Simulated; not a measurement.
## NaNiO2 under changes of volume

One of the cells (9.977 Å³/atom); the others are scaled copies at fixed shape and fractional positions:

```
Ni Na O
1.0
     2.66500   -1.43000    0.00000
     2.66500    1.43000    0.00000
    -1.95766    0.00000    5.23600
Ni Na O
1 1 2
Direct
  0.00000 0.00000 0.00000
  0.50000 0.50000 0.50000
  0.72200 0.72200 0.20500
  0.27800 0.27800 0.79500
```

```yaml
Program: an electronic-structure code
Functional: LDA
Potentials_or_basis: all-electron LAPW, scalar-relativistic
Cutoff: 404 eV (chosen from the basis error)
Basis_error_allowed: 0.002 eV/atom
k_mesh: 11 × 11 × 5
Occupations: fermi-dirac, width 0.05 eV
Spin: collinear spin, ferromagnetic start
Starting_moments: "[1.0, 0.0, 0.0, 0.0] μB"
```

```csv
volume (Å³/atom),energy over the lowest point (meV/atom),pressure (GPa),largest force (eV/Å)
9.378,0.00,-4.3,1.081
9.578,7.54,-7.6,1.211
9.778,18.96,-10.6,1.329
9.977,33.79,-13.1,1.435
10.177,51.64,-15.4,1.530
10.376,?,?,?
10.576,95.04,-19.2,1.693
```

Q: What does the run at 10.376 Å³/atom give?

A: Energy over the lowest point 72.17 meV/atom; pressure -17.4 GPa; largest force 1.616 eV/Å.

Worked out: A Birch-Murnaghan fit of order 3 (a polynomial in V^(-2/3)) to the other rows has its minimum at 9.15 Å³/atom, just outside them, with B0 = V·E''(V) = 186 GPa and B' = 4.7 at fixed shape and positions, which overstates the stiffness. It gives 72.12 meV/atom at 10.376 Å³/atom, against the run's 72.17, and -dE/dV = -17.5 GPa, against -17.4.

Energies are extrapolated to zero smearing.

Caveats: a cell with one magnetic atom can't hold antiferromagnetic order, which such compounds often take; forces of over 1 eV/Å show positions far from the minimum, so gaps and moduli don't describe the material at rest.

Cost: 7 timed runs behind this (LDA single point; inputs of 4 atoms) took 62 to 64 s of wall time each (median 62 s), on 4 threads of Arm Neoverse V1. Launch command: `dft run input.yaml --threads 4 --pin off --max-ram 12288MiB --backend cpu --events-out ev --progress --plain --runs-dir out`. The hosts were shared, and the program was a development build.
